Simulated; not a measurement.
## Energy landscape near a CaZn structure

Theory: DFT PBEsol, scalar-relativistic, plane waves, PAW.

Plane waves to 420 eV, a k mesh through Γ of 12×12×12 on the computed 2-atom cell and Gaussian smearing (0.10 eV); no spin polarisation.

Reference cell:

```xyz
2
Lattice="0.0000 3.0887 3.0887 3.0887 0.0000 3.0887 3.0887 3.0887 0.0000" Properties=species:S:1:pos:R:3 pbc="T T T"
Ca    0.0000    0.0000    0.0000
Zn    3.0887    3.0887    3.0887
```

Each variant moves atoms of this cell by the vectors given, if any (Å), and then applies a symmetric strain (tensor components, Cartesian axes). The reference cell isn't relaxed at this level. Energies are per atom at zero smearing, counted from the lowest variant. Pressure is positive in compression.

1. strain (xx yy zz yz xz xy, %) -1.01 -1.01 -1.01 0.00 0.00 0.00
2. strain (xx yy zz yz xz xy, %) -0.22 -0.22 -0.22 2.00 2.00 2.00; moves: Ca1 (0.144, 0.144, 0.144); Zn2 (-0.144, -0.144, -0.144)
3. strain (xx yy zz yz xz xy, %) -2.48 -2.48 -2.48 0.00 0.00 0.00
4. strain (xx yy zz yz xz xy, %) 3.05 3.05 3.05 0.00 0.00 0.00
5. strain (xx yy zz yz xz xy, %) 4.50 4.50 4.50 0.00 0.00 0.00

| variant | ΔE (meV/atom) | P (GPa) | largest force (eV/Å) | gap on mesh (eV) | space group |
| --- | --- | --- | --- | --- | --- |
| 1 | 2.3 | -0.91 | 0.00 | 0 | Fm-3m |
| 2 | 161.5 | 0.49 | 1.16 | 0 | R3m |
| 3 | 0.0 | 0.38 | 0.00 | 0 | Fm-3m |
| 4 | ? | ? | ? | ? | ? |
| 5 | 85.4 | -3.92 | 0.00 | 0 | Fm-3m |

Task: Give the withheld rows.

Result:
| variant | ΔE (meV/atom) | P (GPa) | largest force (eV/Å) | gap on mesh (eV) | space group |
| --- | --- | --- | --- | --- | --- |
| 4 | 54.1 | -3.35 | 0.00 | 0 | Fm-3m |

Run times: 5 timed runs behind this (PBEsol single point; inputs of 2 atoms) took 6.6 to 26 s of wall time each (median 7.5 s), on one thread (processor not recorded). Launch command: `dft run input.yaml --threads 1 --pin off --max-ram 1331MiB --backend cpu --events-out ev --progress --plain --runs-dir out`. The program was a development build.
